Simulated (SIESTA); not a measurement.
# GeSe under changes of volume

One of the cells (22.567 Å³/atom); the others are scaled copies at fixed shape and fractional positions:

```
CELL_PARAMETERS angstrom
10.79000 0.00000 0.00000
0.00000 3.82000 0.00000
0.00000 0.00000 4.38000
ATOMIC_POSITIONS crystal
Se 0.14800 0.25000 0.50300
Se 0.64800 0.25000 0.99700
Se 0.35200 0.75000 0.00300
Se 0.85200 0.75000 0.49700
Ge 0.87900 0.25000 0.10600
Ge 0.37900 0.25000 0.39400
Ge 0.62100 0.75000 0.60600
Ge 0.12100 0.75000 0.89400
```

```yaml
Program: SIESTA 5.4.2
Functional: PBEsol
Potentials_or_basis: PseudoDojo 0.4 standard (PBEsol files)
Basis: DZP (energy shift 0.003 Ry; two zetas on semicore shells)
Grid_cutoff: 800 Ry
Energy_shift: 0.003 Ry
k_mesh: 3 × 7 × 6
Occupations: fermi-dirac, width 0.05 eV
Spin: no spin polarisation
```

```tsv
volume (Å³/atom)	energy over the lowest point (meV/atom)	pressure (GPa)	gap on the mesh (eV)	largest force (eV/Å)
21.213	41.21	6.8	0.49	1.126
21.664	24.81	5.1	0.54	0.940
22.115	?	?	?	?
22.567	4.95	2.1	0.64	0.642
23.018	0.77	0.9	0.68	0.489
23.469	0.00	-0.3	0.72	0.360
```

Task: What does the run at 22.115 Å³/atom give?

Result: Energy over the lowest point 12.79 meV/atom; pressure 3.5 GPa; gap on the mesh 0.59 eV; largest force 0.790 eV/Å.

Worked out: A Birch-Murnaghan fit of order 3 (a polynomial in V^(-2/3)) to the other rows has its minimum at 23.35 Å³/atom with B0 = V·E''(V) = 59 GPa and B' = 3.6 at fixed shape and positions, which overstates the stiffness. It gives 12.86 meV/atom at 22.115 Å³/atom, against the run's 12.79, and -dE/dV = 3.5 GPa, against 3.5. A straight line through the other rows of the gap, of slope 2.29 eV per unit of ln V, gives 0.59 eV, against the run's 0.59.

Energies are extrapolated to zero smearing.

Caveats: an odd mesh through Γ misses points on the zone boundary, where band edges often lie; the basis of atomic orbitals isn't converged, which shifts pressures, moduli and gaps; forces of over 1 eV/Å show positions far from the minimum, so gaps and moduli don't describe the material at rest (some runs). Spin-orbit coupling on Ge, Se is left out.

Cost: 6 timed runs behind this (PBEsol single point; inputs of 8 atoms) took 3.2 to 4.1 min of wall time each (median 3.3 min), on one thread of Intel Xeon Platinum 8488C (Sapphire Rapids). Launch command of the longest: `siesta < GeSe.fdf > GeSe.out 2>&1`. The hosts were shared with other jobs.
